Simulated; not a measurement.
Crystal: ScS.

```
CELL_PARAMETERS angstrom
0.00000 2.58300 2.58300
2.58300 0.00000 2.58300
2.58300 2.58300 0.00000
ATOMIC_POSITIONS crystal
Sc 0.50000 0.50000 0.50000
S 0.00000 0.00000 0.00000
```

Base run:

- Program: an electronic-structure code
- Functional: PBEsol
- Potentials or basis: all-electron LAPW, scalar-relativistic
- Cutoff: 221 eV (chosen from the basis error)
- Basis error allowed: 0.001 eV/atom
- k mesh: 9 × 9 × 9
- Occupations: gaussian, width 0.05 eV
- Spin: no spin polarisation

Its results: band gap on the k mesh none (metal or under the smearing width); pressure -1.3 GPa.

Question: The run is repeated on the same cell with these changes: functional from PBEsol to r2SCAN; spin from no spin polarisation to collinear spin, ferromagnetic start. What comes out?

Answer: Band gap on the k mesh none (metal or under the smearing width); pressure 2.7 GPa; net moment 0.00 μB per cell.

Several settings changed at once, so the effect can't be laid on one alone.

Caveats: the starting moments weren't kept (some runs).

Wall time of the runs with 2 atoms in the input: PBEsol single point, 4.8 s; r2SCAN single point, 36 s. They ran on one thread of Arm Neoverse V1. The times give a sense of scale, and aren't a controlled comparison. The hosts were shared with other jobs. The program was a development build.
